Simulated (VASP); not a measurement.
# FeO2 (R-3m) in VASP: runs at scaled volumes

Single points of FeO2 at other volumes, in PBE.

All numbers are computed with VASP 6.6.1; they aren't measurements. Logs are shortened: lines on timing, memory, paths and dates and some standing lists are left out, and cuts for length are marked.

### Step 1. The undisturbed crystal

It takes space group R-3m (No. 166, trigonal). Conventional cell: a = 2.992 Å, b = 2.992 Å, c = 14.763 Å, α = 90.00°, β = 90.00°, γ = 120.00°. Around Fe (site symmetry -3m) lie 6 O at 1.98 Å. O (site symmetry 3m) is surrounded by 3 Fe at 1.98 Å.

The cell comes from a database or a generator and needn't be the stable form of this composition.

### Step 2. Equation of state, PBE, collinear spin, ferromagnetic start, 11.95 Å³/atom (volume scaled by 0.94)

Contents of INCAR:

```
SYSTEM = FeO2
PREC = Accurate ; ENCUT = 520
EDIFF = 1E-7 ; ISMEAR = -1
SIGMA = 0.05 ; LREAL = .False.
LASPH = .True. ; NELM = 120
ALGO = Normal ; ISIF = 2
LWAVE = .False. ; LCHARG = .False.
ISPIN = 2 ; MAGMOM = 3 0 0
LORBIT = 11 ; LMAXMIX = 4
GGA = PE ; NBANDS = 21
```

Contents of KPOINTS:

```
Automatic mesh
0
Gamma
  10 10 10
  0 0 0
```

Contents of POSCAR:

```
FeO2
1.0
    1.4653177155      0.8460015775      4.8206789220
   -1.4653177155      0.8460015775      4.8206789220
    0.0000000000     -1.6920031551      4.8206789220
Fe O
1 2
Direct
    0.5000000000      0.5000000000      0.5000000000
    0.2320840000      0.2320840000      0.2320840000
    0.7679160000      0.7679160000      0.7679160000
```

Potentials or basis: VASP PAW PBE potentials, release 64 (Fe, O).

Command:

```sh
> cat potpaw_PBE.64/Fe/POTCAR potpaw_PBE.64/O/POTCAR > POTCAR
> mpirun -np 1 vasp_std > vasp.out
```

OUTCAR:

```text
SYSTEM = FeO2
   PREC = Accurate
   ENCUT = 520
   EDIFF = 1E-7
   ISMEAR = -1
   LREAL = .False.
   LASPH = .True.
   NELM = 120
   ISIF = 2
   ISPIN = 2
   LORBIT = 11
   GGA = PE

 Found    116 irreducible k-points:

 Following reciprocal coordinates:
            Coordinates               Weight
  0.000000  0.000000  0.000000      1.000000
  0.100000  0.000000 -0.000000      6.000000
  0.200000  0.000000 -0.000000      6.000000
  0.300000  0.000000 -0.000000      6.000000
  0.400000 -0.000000 -0.000000      6.000000
  0.500000  0.000000 -0.000000      3.000000
   k-points           NKPTS =    116   k-points in BZ     NKDIM =    116   number of bands    NBANDS=     21
   number of dos      NEDOS =    301   number of ions     NIONS =      3
   total plane-waves  NPLWV =  64000
   dimension x,y,z NGX =    40 NGY =   40 NGZ =   40
   dimension x,y,z NGXF=    80 NGYF=   80 NGZF=   80
   ions per type =               1   2
   NGX,Y,Z   is equivalent  to a cutoff of  13.02, 13.02, 13.02 a.u.
   NGXF,Y,Z  is equivalent  to a cutoff of  26.03, 26.03, 26.03 a.u.
 SYSTEM =  FeO2
   PREC   = accura    normal or accurate (medium, high low for compatibility)
   ISTART =      0    job   : 0-new  1-cont  2-samecut
   ICHARG =      2    charge: 1-file 2-atom 10-const
   ISPIN  =      2    spin polarized calculation?
   LNONCOLLINEAR =      F non collinear calculations
   LSORBIT =      F    spin-orbit coupling
   LASPH  =      T    aspherical Exc in radial PAW
   ENCUT  =  520.0 eV  38.22 Ry    6.18 a.u.   9.50  9.50  9.50*2*pi/ulx,y,z
   NELM   =    120;   NELMIN=  2; NELMDL= -5     # of ELM steps
   EDIFF  = 0.1E-06   stopping-criterion for ELM
   LREAL  =      F    real-space projection
   EDIFFG = 0.1E-05   stopping-criterion for IOM
   NSW    =      0    number of steps for IOM
   IBRION =     -1    ionic relax: 0-MD 1-quasi-New 2-CG
   NFREE  =      0    steps in history (QN), initial steepest desc. (CG)
   ISIF   =      2    stress and relaxation
   ISYM   =      2    0-nonsym 1-usesym 2-fastsym
   POTIM  = 0.5000    time-step for ionic-motion
   TEBEG  =    0.0;   TEEND  =   0.0 temperature during run
   PSTRESS=    0.0 pullay stress
   NELECT =      20.0000    total number of electrons
   NUPDOWN=      -1.0000    fix difference up-down
   EMIN   =  10.00;   EMAX   =-10.00  energy-range for DOS
   EFERMI =   0.00;   METHOD = LEGACY
   ISMEAR =    -1;   SIGMA  =   0.05  broadening in eV -4-tet -1-fermi 0-gaus
   EFERMI_NEDOS =   21; number of points for ismear=-14 and -15
   IALGO  =     38    algorithm
   IMIX   =      4    mixing-type and parameters
     AMIX     =   0.40;   BMIX     =  1.00
     AMIX_MAG =   1.60;   BMIX_MAG =  1.00
  volume/ion in A,a.u.               =      11.95        80.66
  Fermi-wavevector in a.u.,A,eV,Ry     =   1.347609  2.546612 24.708874  1.816051
  Thomas-Fermi vector in A             =   2.475346
   LORBIT       =     11    0 simple, 1 ext, 2 COOP (PROOUT), +10 PAW based schemes
   GGA     = PE    functional components
   LHFCALC =     F    Hartree Fock is set to
   AEXX    =    0.0000 exact exchange contribution
   IVDW    =     0    specifies the selected vdW correction
   LEPSILON=     F    determine dielectric tensor
   LRPA    =     F    only Hartree local field effects (RPA)
 spin polarized calculation
  energy-cutoff  :      520.00
  volume of cell :       35.86
 maximum number of plane-waves:      1007
 NGX is ok and might be reduce to    40
   NGX = 19   NGY = 19   NGZ = 19

 number of electron      19.9999997 magnetization       2.0000831

 Free energy of the ion-electron system (eV)
  ---------------------------------------------------
  ext. energy  EPLUGINS =         0.00000000
  ---------------------------------------------------
  free energy    TOTEN  =       -21.37297694 eV

  energy without entropy =      -21.33968395  energy(sigma->0) =      -21.35633044

 E-fermi :   1.2364     XC(G=0): -10.0628

 val. band max:        1.2349436095   @ k =  -0.4000   0.2000   0.1000
 cond. band min:       1.2370748856   @ k =   0.5000   0.1000  -0.0000
 fundamental gap:      0.0021312761
 Fermi energy:         1.2363842598

 spin component 1

 k-point     1 :       0.0000    0.0000    0.0000
  band No.  band energies     occupation
      1     -18.3384      1.00000
      2     -16.2570      1.00000
      3      -4.7263      1.00000
      4      -4.6262      1.00000
      5      -4.6262      1.00000
      6      -1.4350      1.00000
[... 13 lines left out ...]
     20      23.1763      0.00000
     21      23.1763      0.00000

 k-point     2 :       0.1000    0.0000   -0.0000
  band No.  band energies     occupation
      1     -18.2291      1.00000
      2     -16.2823      1.00000
      3      -4.6642      1.00000
      4      -4.5786      1.00000
      5      -4.5356      1.00000
      6      -1.8095      1.00000
[... 13 lines left out ...]
     20      23.1329      0.00000
     21      24.3915      0.00000

 k-point     3 :       0.2000    0.0000   -0.0000
  band No.  band energies     occupation
      1     -17.9279      1.00000
      2     -16.3535      1.00000
      3      -4.7135      1.00000
      4      -4.2935      1.00000
      5      -4.1976      1.00000
      6      -2.6922      1.00000
[... 13 lines left out ...]
     20      23.0680      0.00000
     21      23.1498      0.00000

 k-point     4 :       0.3000    0.0000   -0.0000
  band No.  band energies     occupation
      1     -17.5136      1.00000
      2     -16.4586      1.00000
      3      -4.8208      1.00000
      4      -4.0081      1.00000
      5      -3.8511      1.00000
      6      -3.2614      1.00000
[... 13 lines left out ...]
     20      20.8571      0.00000
     21      23.1890      0.00000

 k-point     5 :       0.4000   -0.0000   -0.0000
  band No.  band energies     occupation
      1     -17.1022      1.00000
      2     -16.5950      1.00000
      3      -5.2041      1.00000
      4      -3.8467      1.00000
      5      -3.7239      1.00000
      6      -2.9569      1.00000
[... 13 lines left out ...]
     20      21.0042      0.00000
     21      23.3345      0.00000

 k-point     6 :       0.5000    0.0000   -0.0000
  band No.  band energies     occupation
      1     -16.8008      1.00000
      2     -16.7843      1.00000
      3      -5.4290      1.00000
      4      -3.8170      1.00000
      5      -3.4443      1.00000
      6      -2.9747      1.00000
[... 13 lines left out ...]
     20      21.0082      0.00000
     21      23.1683      0.00000

 [... further k-points ...]

 spin component 2

 k-point     1 :       0.0000    0.0000    0.0000
  band No.  band energies     occupation
      1     -18.2092      1.00000
      2     -16.1432      1.00000
      3      -4.1357      1.00000
      4      -3.9972      1.00000
      5      -3.9972      1.00000
      6      -0.4188      1.00000
[... 13 lines left out ...]
     20      23.5890      0.00000
     21      23.5890      0.00000

 k-point     2 :       0.1000    0.0000   -0.0000
  band No.  band energies     occupation
      1     -18.1007      1.00000
      2     -16.1665      1.00000
      3      -4.0551      1.00000
      4      -3.9888      1.00000
      5      -3.9208      1.00000
      6      -1.0404      1.00000
[... 13 lines left out ...]
     20      23.5054      0.00000
     21      24.6176      0.00000

 k-point     3 :       0.2000    0.0000   -0.0000
  band No.  band energies     occupation
      1     -17.8016      1.00000
      2     -16.2328      1.00000
      3      -4.1346      1.00000
      4      -3.7169      1.00000
      5      -3.6330      1.00000
      6      -2.1425      1.00000
[... 13 lines left out ...]
     20      23.3341      0.00000
     21      23.3755      0.00000

 k-point     4 :       0.3000    0.0000   -0.0000
  band No.  band energies     occupation
      1     -17.3897      1.00000
      2     -16.3331      1.00000
      3      -4.2540      1.00000
      4      -3.4761      1.00000
      5      -3.4652      1.00000
      6      -2.6867      1.00000
[... 13 lines left out ...]
     20      21.3841      0.00000
     21      23.3385      0.00000

 k-point     5 :       0.4000   -0.0000   -0.0000
  band No.  band energies     occupation
      1     -16.9791      1.00000
      2     -16.4679      1.00000
      3      -4.6932      1.00000
      4      -3.4669      1.00000
      5      -3.2836      1.00000
      6      -2.3505      1.00000
[... 13 lines left out ...]
     20      21.5078      0.00000
     21      23.5704      0.00000

 k-point     6 :       0.5000    0.0000   -0.0000
  band No.  band energies     occupation
      1     -16.6690      1.00000
      2     -16.6658      1.00000
      3      -4.9442      1.00000
      4      -3.3047      1.00000
      5      -3.2282      1.00000
      6      -2.2690      1.00000
[... 13 lines left out ...]
     20      21.4972      0.00000
     21      23.4080      0.00000

 [... further k-points ...]

------------------------ aborting loop because EDIFF is reached ----------------------------------------

  FORCE on cell =-STRESS in cart. coord.  units (eV):
  Direction    XX          YY          ZZ          XY          YZ          ZX
  --------------------------------------------------------------------------------------
  -------------------------------------------------------------------------------------
  Total       -3.3102387     -3.3102387     -1.0746790      0.0000000      0.0000000      0.0000000
  in kB     -147.9133800   -147.9133800    -48.0205243      0.0000000      0.0000000      0.0000000
  external PRESSURE =    -114.6157615 kB  Pullay stress =       0.0000000 kB

 VOLUME and BASIS-vectors are now :
 -----------------------------------------------------------------------------
  energy-cutoff  :      520.00
  volume of cell :       35.86
      direct lattice vectors                 reciprocal lattice vectors
     1.465317715  0.846001578  4.820678922     0.341222927  0.197005149  0.069146554
    -1.465317715  0.846001578  4.820678922    -0.341222927  0.197005149  0.069146554
     0.000000000 -1.692003155  4.820678922     0.000000000 -0.394010298  0.069146554

 POSITION                                       TOTAL-FORCE (eV/Angst)
 -----------------------------------------------------------------------------------
      0.00000     -0.00000      7.23102         0.000000      0.000000     -0.000000
      0.00000     -0.00000      3.35641        -0.000000      0.000000     -0.618901
      0.00000     -0.00000     11.10563        -0.000000     -0.000000      0.618901
 -----------------------------------------------------------------------------------
    total drift:                                0.000000      0.000000     -0.000000

  FREE ENERGIE OF THE ION-ELECTRON SYSTEM (eV)
  ---------------------------------------------------
  free  energy   TOTEN  =       -21.3729769363 eV

  energy  without entropy=      -21.3396839480  energy(sigma->0) =      -21.35633044

 total charge

# of ion       s       p       d       tot
------------------------------------------
    1        0.421   0.654   6.074   7.150
    2        1.585   3.332   0.000   4.917
    3        1.585   3.332   0.000   4.917
--------------------------------------------------
tot          3.592   7.318   6.074  16.984

 magnetization (x)

# of ion       s       p       d       tot
------------------------------------------
    1        0.022   0.031   1.781   1.833
    2        0.003   0.058   0.000   0.061
    3        0.003   0.058   0.000   0.061
--------------------------------------------------
tot          0.028   0.147   1.781   1.956
```

Run time: 9 min. Hardware: 1 thread of Intel Xeon Platinum 8488C (Sapphire Rapids), shared host; peak memory 0.37 GiB.

What came out:

- Free energy: -21.3730 eV
- Pressure: -11.5 GPa
- Largest force: 0.619 eV/Å
- Band gap on the k mesh: none (metal or under the smearing width)
- Net moment: 2.00 μB per cell
- Site moments: Fe +1.83; O +0.06 μB
- Valence electrons inside the program's atomic spheres: Fe 7.15; O 4.92

Caveat: a cell with one magnetic atom can't hold antiferromagnetic order, which such compounds often take; semilocal functionals often make such compounds metallic where correlation or magnetic order opens a gap, which also shifts bond lengths.

(Continued in part 2 of 2.)
